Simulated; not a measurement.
An 8-atom cell of YCl3 started from a crystallographic database at its r2SCAN+rVV10 geometry, run at 3 levels of theory. Calculated for a static, non-magnetic cell.

The r2SCAN input:
```yaml
crystal:
  lattice:
    - [3.4273785692, -5.9129552492, 0.0055864047]
    - [3.4273785692, 5.9129552492, 0.0055864047]
    - [-2.2763668142, 0.0, 5.9080716623]
  atoms:
    - { symbol: "Y", position: [0.8336560137, 0.1663439863, 0.0] }
    - { symbol: "Y", position: [0.1663439863, 0.8336560137, 0.0] }
    - { symbol: Cl, position: [0.2199842939, 0.2199842939, 0.2527099997] }
    - { symbol: Cl, position: [0.7800157061, 0.7800157061, 0.7472900003] }
    - { symbol: Cl, position: [0.0628160284, 0.4187902103, 0.7549736801] }
    - { symbol: Cl, position: [0.5812097897, 0.9371839716, 0.2450263199] }
    - { symbol: Cl, position: [0.9371839716, 0.5812097897, 0.2450263199] }
    - { symbol: Cl, position: [0.4187902103, 0.0628160284, 0.7549736801] }
kpoints:
  mp_grid: { grid: [4, 4, 4] }
  band_path:
    path:
      - [0.0, 0.0, 0.0]
      - [-0.5, 0.5, 0.0]
      - [-0.5, 0.5, 0.5]
      - [0.0, 0.0, 0.5]
      - [-0.5, 0.0, 0.5]
      - [-0.5, 0.0, 0.0]
    npoints: 1
hamiltonian:
  xc: r2scan
scf:
  occupations: { method: fixed }
  n_extra_bands: 6
output:
  forces: true
  stress: true
  eigenvalues: true
```

Main results, then, where recorded, the levels near the gap in eV from the Fermi energy (columns number the bands from 0), one row a point of the path (Γ, Y, M, A, L₂, V₂):
```
Crystal: 8 atoms, lattice volume = 239.616 Å³
Symmetry: 4 space group operations
Space group: C2/m (ITA 12)
```
```
Basis set: ecut = 500 eV, 6123 PW (Γ)
k-points: 24 of 64
SCF 1 converged in 7 iterations: F = -14241.581867 eV  dr2 = 2.29e-8
Free energy (F): -14241.581867 eV
Fermi energy:    1.076947 eV
--- Forces (eV/Å), atoms counted from 1 ---
  atom   1  Y       0.00000    -0.00144      0.00000
  atom   2  Y       0.00000      0.00144      0.00000
  atom   3  Cl    -0.00696      0.00000    -0.01196
  atom   4  Cl      0.00696      0.00000      0.01196
  atom   5  Cl    -0.00360      0.00679      0.01318
  atom   6  Cl      0.00360      0.00679    -0.01318
  atom   7  Cl      0.00360    -0.00679    -0.01318
  atom   8  Cl    -0.00360    -0.00679      0.01318
--- Stress (GPa, compression-positive) ---
        0.626209       0.000000      -0.003421
        0.000000       0.618620       0.000000
       -0.003421       0.000000       0.610994
  P = ⅓ Tr σ = 0.6186 GPa (6.186 kbar)
```
```tsv
band_29	band_30	band_31	band_32	band_33	band_34
-0.312	-0.292	0.000	5.754	5.817	5.860
-0.370	-0.357	-0.098	5.045	5.604	5.753
-0.414	-0.365	-0.215	5.307	5.351	5.566
-0.390	-0.370	-0.284	5.613	5.789	5.839
-0.295	-0.248	-0.183	5.085	5.357	5.632
-0.396	-0.301	-0.230	5.378	5.510	5.707
```

r2SCAN gives an indirect gap of 5.04 eV, from Γ to Y; the least direct gap is 5.14 eV at Y.

HSE06. Against the first input these blocks differ (the band path and keys that only write files left aside):
```yaml
hamiltonian:
  xc: hse06
```

```
Basis set: ecut = 420 eV, 4703 PW (Γ)
k-points: 24 of 64
SCF 1 stopped early in 2 iterations: F = -14192.716139 eV  dr2 = 5.90e-4
Exchange kernel: α = 0.2500, screened, ω = 0.2079 Å⁻¹, Wigner–Seitz truncation, v(0) = 1046.8915 eV·Å³, q-mesh 4×4×4
SCF 2 stopped early in 7 iterations: F = -14202.499726 eV  dr2 = 1.62e-6
hybrid outer 1: dexx = +1.856e-2 eV, tail = 2.64e-5 eV
SCF 3 converged in 5 iterations: F = -14202.499687 eV  dr2 = 7.70e-10
hybrid outer 2: dexx = +9.211e-7 eV, tail = 1.14e-8 eV, Δε = 1.45e-3 eV, ΔF = 8.42e-3 eV/Å
Free energy (F): -14202.499687 eV
Fermi energy:    0.530296 eV
--- Forces (eV/Å), atoms counted from 1 ---
  atom   1  Y       0.00000    -0.00111      0.00000
  atom   2  Y       0.00000      0.00111      0.00000
  atom   3  Cl    -0.05586      0.00000    -0.09349
  atom   4  Cl      0.05586      0.00000      0.09349
  atom   5  Cl    -0.02948      0.05200      0.09971
  atom   6  Cl      0.02948      0.05200    -0.09971
  atom   7  Cl      0.02948    -0.05200    -0.09971
  atom   8  Cl    -0.02948    -0.05200      0.09971
--- Stress (GPa, compression-positive) ---
        0.702032       0.000000      -0.008087
        0.000000       0.689308       0.000000
       -0.008087       0.000000       0.663665
  P = ⅓ Tr σ = 0.6850 GPa (6.850 kbar)
```
```tsv
band_29	band_30	band_31	band_32	band_33	band_34
-0.323	-0.318	0.000	6.681	6.747	6.795
-0.409	-0.395	-0.114	5.914	6.529	6.657
-0.456	-0.385	-0.240	6.206	6.242	6.458
-0.408	-0.407	-0.321	6.508	6.719	6.774
-0.325	-0.277	-0.211	5.954	6.260	6.529
-0.408	-0.330	-0.250	6.267	6.426	6.609
```

HSE06 gives an indirect gap of 5.91 eV, from Γ to Y; the least direct gap is 6.03 eV at Y. With the atoms held, the mean pressure is +0.7 GPa (compression positive). The stress of a hybrid is loosely converged here.

Q: Another run on the same cell gave
```
Basis set: ecut = 420 eV, 4703 PW (Γ)
k-points: 24 of 64
SCF 1 stopped early in 2 iterations: F = -14192.716633 eV  dr2 = 5.95e-4
SCF 2 stopped early in 6 iterations: F = -14203.315032 eV  dr2 = 3.96e-6
hybrid outer 1: dexx = +2.764e-2 eV, tail = 3.81e-5 eV
SCF 3 converged in 6 iterations: F = -14203.315101 eV  dr2 = 5.36e-10
hybrid outer 2: dexx = +1.912e-6 eV, tail = 1.83e-8 eV, Δε = 1.69e-3 eV, ΔF = 2.34e-3 eV/Å
Free energy (F): -14203.315101 eV
Fermi energy:    0.140424 eV
--- Forces (eV/Å), atoms counted from 1 ---
  atom   1  Y       0.00000    -0.00153      0.00000
  atom   2  Y       0.00000      0.00153      0.00000
  atom   3  Cl    -0.05677      0.00000    -0.09627
  atom   4  Cl      0.05677      0.00000      0.09627
  atom   5  Cl    -0.02988      0.05269      0.10077
  atom   6  Cl      0.02988      0.05269    -0.10077
  atom   7  Cl      0.02988    -0.05269    -0.10077
  atom   8  Cl    -0.02988    -0.05269      0.10077
--- Stress (GPa, compression-positive) ---
        0.676645       0.000000      -0.008017
        0.000000       0.664401       0.000000
       -0.008017       0.000000       0.643448
  P = ⅓ Tr σ = 0.6615 GPa (6.615 kbar)
```
```tsv
band_29	band_30	band_31	band_32	band_33	band_34
-0.322	-0.319	0.000	7.445	7.512	7.557
-0.421	-0.407	-0.118	6.669	7.292	7.421
-0.467	-0.391	-0.247	6.964	7.002	7.219
-0.418	-0.413	-0.330	7.267	7.484	7.536
-0.333	-0.285	-0.219	6.709	7.020	7.291
-0.412	-0.339	-0.255	7.027	7.189	7.372
```
Which level of theory gave it?

A: It is PBE0, judged by the exchange loop and the size of the gap (a near hybrid could fit too), on 4×4×4; the blocks that differ from the first input, but for the band path:
```yaml
hamiltonian:
  xc: pbe0
```
With PBE0 the valence top lies at Γ and the conduction bottom at Y, 6.67 eV higher; the smallest vertical gap, at Y, is 6.79 eV. With the atoms held, the mean pressure is +0.7 GPa (compression positive). (The program warns that its thresholds are loose for a hybrid's stress.)

Totals of different functionals can't be compared.

The runs are scalar-relativistic, without spin-orbit coupling.

The meshes of the hybrids are coarse, so their gaps aren't converged to the digits shown.

Timing: 6 timed runs behind this (inputs of 8 atoms) took 6.9 s to 2.5 min of wall time each (median 49 s), on 2 threads of AMD EPYC 7R13 (Zen 3), plus one NVIDIA H100 GPU for 2 of the runs. Among them: PBE band structure, 6.9 s on 2 threads; r2SCAN single point, 11 s on 2 threads; PBE0 single point, 79 s on one NVIDIA H100 GPU, with 2 threads; r2SCAN+rVV10 relaxation, 1.8 min on 2 threads; HSE06 single point, 2.5 min on one NVIDIA H100 GPU, with 2 threads. The times give a sense of scale, and aren't a controlled comparison. The hosts were shared, and the program was a development build.
